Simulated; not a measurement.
# HfTe2: further runs on the relaxed cell

One table from this session's results is given with a row withheld; the runs are named, their logs left out.

Program: an electronic-structure code. Level of theory: DFT PBE+D3(BJ), scalar-relativistic, plane waves, PAW. These are calculated values, not measurements.

2 further runs of the same task are left out: 2 set aside as unsound or not needed.

## Starting point

The structure is trigonal, space group P-3m1 (No. 164). Conventional cell: a = 3.889 Å, b = 3.889 Å, c = 6.569 Å, α = 90.00°, β = 90.00°, γ = 120.00°. Hf (site symmetry -3m) has 6 Te at 2.87 Å as nearest neighbours. Te (site symmetry 3m) is surrounded by 3 Hf at 2.87 Å.

Coordinates:

```cif
data_structure
_symmetry_space_group_name_H-M 'P-3m1'
_symmetry_Int_Tables_number 164
_cell_length_a 3.8886
_cell_length_b 3.8886
_cell_length_c 6.5688
_cell_angle_alpha 90.000
_cell_angle_beta 90.000
_cell_angle_gamma 120.000
_cell_volume 86.02
loop_
_atom_site_label
_atom_site_type_symbol
_atom_site_symmetry_multiplicity
_atom_site_Wyckoff_symbol
_atom_site_fract_x
_atom_site_fract_y
_atom_site_fract_z
_atom_site_occupancy
Hf1 Hf 1 a 0.00000 0.00000 0.00000 1
Te1 Te 2 d 0.33333 0.66667 0.27278 1
```

It goes back to an entry of the Materials Project.

This cell was relaxed beforehand with the same method: volume 28.67 Å³/atom, gap on the mesh none (metal).

The first run:

input.yaml reads:

```yaml
crystal:
  lattice:
    - [3.8493586347, 0.0, 0.0]
    - [-1.9246793174, 3.333642366, 0.0]
    - [0.0, 0.0, 6.5024424935]
  atoms:
    - { symbol: Hf, position: [0.0, 0.0, 0.0] }
    - { symbol: Te, position: [0.3333333333, 0.6666666667, 0.2727777144] }
    - { symbol: Te, position: [0.6666666667, 0.3333333333, 0.7272222856] }
basis:
  ecutwfc: 420
kpoints:
  mp_grid: { grid: [12, 12, 6] }
hamiltonian:
  xc: pbe
  dispersion: d3bj
scf:
  occupations: { method: gaussian, width: 0.1 }
output:
  forces: true
  stress: true
  eigenvalues: true
relax:
  adjacent_minimum: "off"
  f_tol: 0.01
  max_steps: 30
  cell: { stress_tol: 0.1, fix: [volume] }
```

The run is started by

```
dft run input.yaml --threads 1 --pin off --max-ram 2560MiB --backend cpu --events-out ev --progress --plain --runs-dir out
```

Steps of the session up to this table: Point at V/V0 = 0.97; Point at V/V0 = 1.03; Volume × 0.94; The cell scaled to 1.06 of its volume; Point at V/V0 = 0.91; Point at V/V0 = 1.10; Point at V/V0 = 0.88.

One table of the session follows, with a row left open; its other results are not shown here.

It belongs to the step «Fit of the equation of state». 

```
volume (Å³/atom)  energy above the lowest point (meV/atom)  pressure (GPa)
          25.233                                      57.1            6.16
          26.093                                      29.5            4.12
          26.954                                      11.9            2.43
          27.814                                       2.7            1.04
          28.674                                       0.0           -0.01
          29.534                                         ?               ?
          30.395                                       8.4           -1.45
          31.542                                      19.9           -1.81
```

Estimate the missing values for volume (Å³/atom) = 29.534.

Worked estimate for «energy above the lowest point (meV/atom)». A straight line through the neighbours (28.674, 0.0) and (30.395, 8.4) gives 0.0 + (8.4 − 0.0) × (29.534 − 28.674) / (30.395 − 28.674) = 4.2; a parabola fitted to 4 rows on both sides gives 2.5.

The run gave: energy above the lowest point (meV/atom): 2.4; pressure (GPa): -0.86. In «energy above the lowest point (meV/atom)» the line misses by +1.8 and the parabola by +0.1.

Wall-clock times with 3 atoms in the input, where recorded: PBE+D3(BJ) cell relaxation, 30 s; PBE+D3(BJ) fixed-volume relaxation (7 runs), 56 to 84 s each. They ran on one thread of Arm Neoverse V2. The times give a sense of scale, and aren't a controlled comparison. The hosts were shared with other jobs. The program was a development build.
